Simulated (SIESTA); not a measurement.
## AlIr: equation of state with LDA

The system is AlIr.

```
CELL_PARAMETERS angstrom
2.99455 0.00000 0.00000
0.00000 2.99455 0.00000
0.00000 0.00000 2.99455
ATOMIC_POSITIONS crystal
Ir 0.50000 0.50000 0.50000
Al 0.00000 0.00000 0.00000
```

The cell comes from a database or a generator and needn't be the stable form of this composition.

```
Program             : SIESTA 5.4.2
Task                : equation of state
Functional          : LDA
Potentials or basis : PseudoDojo 0.4 standard (LDA files)
Basis               : DZP (energy shift 0.003 Ry; two zetas on semicore shells)
Grid cutoff         : 800 Ry
Energy shift        : 0.003 Ry
k mesh              : 9 × 9 × 9
Occupations         : fermi-dirac, width 0.05 eV
Spin                : no spin polarisation
```

* Equilibrium volume: 13.08 Å³/atom
* Bulk modulus: 261 GPa
* Pressure derivative of the bulk modulus: 4.9

Energy against volume, from the lowest point:
```csv
volume (Å³/atom),energy (meV/atom)
12.621,13.90
12.890,2.01
13.158,0.00
13.427,6.60
13.695,20.97
13.964,42.19
14.232,69.44
```

All runs of the series together: 14 min on 1 thread of Arm Neoverse V1 (shared host).

Caveat: short orbitals over semicore shells can move pressures by several GPa; the basis of atomic orbitals isn't converged, which shifts pressures, moduli and gaps. The run has no spin-orbit coupling, so splittings on Ir are missing.
